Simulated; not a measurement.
## VBiPbO₅: field gradients at two levels of theory

Cell: a Materials Project structure (computed, not necessarily an observed phase).

```cif
data_VBiPbO5
_symmetry_space_group_name_H-M 'C2/m'
_symmetry_Int_Tables_number 12
_cell_length_a 13.4238
_cell_length_b 5.6557
_cell_length_c 7.2837
_cell_angle_alpha 90.000
_cell_angle_beta 111.455
_cell_angle_gamma 90.000
loop_
_atom_site_label
_atom_site_type_symbol
_atom_site_symmetry_multiplicity
_atom_site_Wyckoff_symbol
_atom_site_fract_x
_atom_site_fract_y
_atom_site_fract_z
V V 4 i 0.8343 0.0000 0.3520
Bi Bi 4 i 0.4871 0.0000 0.7497
Pb Pb 4 i 0.8423 0.0000 0.8875
O7 O 4 g 0.5000 0.2369 0.0000
O9 O 4 i 0.3044 0.0000 0.7141
O11 O 8 j 0.6344 0.7494 0.7594
O13 O 4 i 0.1002 0.0000 0.3932
```

One atom of each set is listed; the run and its k-mesh use a cell of 16 atoms with edges of 7.28, 7.28, 7.28 Å.

First run. Method: Kohn–Sham DFT, PBE, plane waves and PAW, scalar-relativistic, 420 eV cutoff, Γ-centred 4×4×3 k-points, Fermi–Dirac smearing 0.02 eV.

```tsv
site	V_zz (10²¹ V/m²)	η
V	-2.51	0.16
Bi	-45.7	0.32
Pb	-18.32	0.15
O7	4.41	0.69
O9	3.59	0.52
O11	3.01	0.31
O13	1.91	0.78
```

Second run. The same atoms and settings, except that the functional is r2SCAN and the cutoff is 500 eV.

(1) What does the second run give?

Answers

(1) 

```
site    V_zz     η  change of V_zz
   V   -2.45  0.16           +0.06
  Bi   -48.9  0.32           -3.23
  Pb  -18.79  0.16           -0.47
  O7    4.61  0.68           +0.20
  O9    3.74  0.45           +0.15
 O11    3.23  0.29           +0.22
 O13    2.12  0.60           +0.21
```

The largest change of V_zz is on Bi, from -45.7 to -48.9. In per cent, |V_zz| changes by -2 on V, +7 on Bi, +3 on Pb, +4 to +11 on O (all sites that start above 0.5). Where |V_zz| stays above 0.1, η moves most on O13, from 0.78 to 0.60.

Spin–orbit coupling is left out, which by the program's warning shifts gradients at and beside heavy atoms such as Bi and Pb by some per cent, and by up to a factor of two.
For the first run: The largest force is 0.8 eV/Å, so the atoms aren't at the calculated equilibrium and relaxing them would move these values.
For the second run: At this cell the r2SCAN pressure is -6 GPa, so with r2SCAN the cell would shrink if it were relaxed. The entry's cell may itself be off. The largest force is 1.0 eV/Å, so the atoms aren't at the calculated equilibrium and relaxing them would move these values.

Of two timed runs behind this (inputs of 16 atoms), the shorter needed 44 s of wall time and the longer 98 s, on one thread of Arm Neoverse V1. Launch command: `dft run input.yaml --threads 1 --pin off --max-ram 2560MiB --backend cpu --events-out ev --progress --plain --runs-dir out`. The hosts were shared, so the times are rough. The program was a development build.
